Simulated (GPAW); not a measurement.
Write an ASE script for GPAW 26.7.0 that does the following.

```yaml
Task: relaxation of cell and atoms
Functional: PBEsol
Potentials_or_basis: PAW data sets generated in the run's folder for this functional
Cutoff: 600 eV
Basis: pw
k_mesh: 8 × 8 × 8
Occupations: fermi-dirac, width 0.05 eV
Spin: no spin polarisation
Target_pressure: 10 GPa
Maxiter: 150
Optimizer: BFGS
Fmax: 0.02 eV/Å
Max_steps: 60
Target_pressure: 10 GPa
Convergence: density=1e-05 forces=0.0001
```

InP:

```
In P
1.0
     0.00000    2.93050    2.93050
     2.93050    0.00000    2.93050
     2.93050    2.93050    0.00000
In P
1 1
Direct
  0.00000 0.00000 0.00000
  0.75000 0.75000 0.75000
```

The input as run:

run.py

```python
from ase import Atoms
from ase.filters import FrechetCellFilter
from ase.io import write
from ase.optimize import BFGS
from ase.units import GPa
from gpaw import GPAW, PW, setup_paths

setup_paths.insert(0, '.')

atoms = Atoms(['In', 'P'],
              cell=[[0.0, 2.9305, 2.9305],
                    [2.9305, 0.0, 2.9305],
                    [2.9305, 2.9305, 0.0]],
              scaled_positions=[[0.0, 0.0, 0.0],
                                [0.75, 0.75, 0.75]],
              pbc=True)

calc = GPAW(mode=PW(600),
            xc='PBEsol',
            kpts={'size': (8, 8, 8), 'gamma': True},
            occupations={'name': 'fermi-dirac', 'width': 0.05},
            nbands=18,
            convergence={'density': 1e-05, 'forces': 0.0001},
            maxiter=150,
            txt='gpaw.txt')
atoms.calc = calc
opt = BFGS(FrechetCellFilter(atoms, scalar_pressure=10 * GPa), trajectory='relax.traj', logfile='-')
done = opt.run(fmax=0.02, steps=60)
calc.write('gs.gpw')
write('result.traj', atoms)
print('Converged:', done)
print('Cell:', atoms.cell.cellpar().round(4))
print('Volume:', round(atoms.get_volume(), 4))
print(atoms.get_scaled_positions().round(5))
```

Potentials or basis: PAW data sets generated in the run's folder for this functional, pw.

Command:

```sh
$ gpaw-setup -f PBEsol In P
$ OMP_NUM_THREADS=1 python run.py
```

Results of the run:

```json
{"Relaxed volume": "22.60 Å³/atom", "Relaxed cell": "a = 3.998 Å, b = 3.998 Å, c = 3.998 Å, α = 60.00°, β = 60.00°, γ = 60.00°", "Space group after relaxing (to 0.05 Å)": "F-43m (No. 216)", "Energy change on relaxing (the enthalpy is what falls)": "+76.0 meV/atom", "Ionic steps": "4", "Pressure after relaxing": "9.9 GPa", "Band gap on the k mesh": "1.17 eV, direct"}
```

Caveat: the real-space grid changes only in steps as the cell moves; spin-orbit coupling is left out, which moves the levels of the heavy elements.

Wall time 33 s on 1 thread of Intel(R) Xeon(R) 6975P-C (Granite Rapids), with other jobs on the host, peak memory 0.21 GiB.
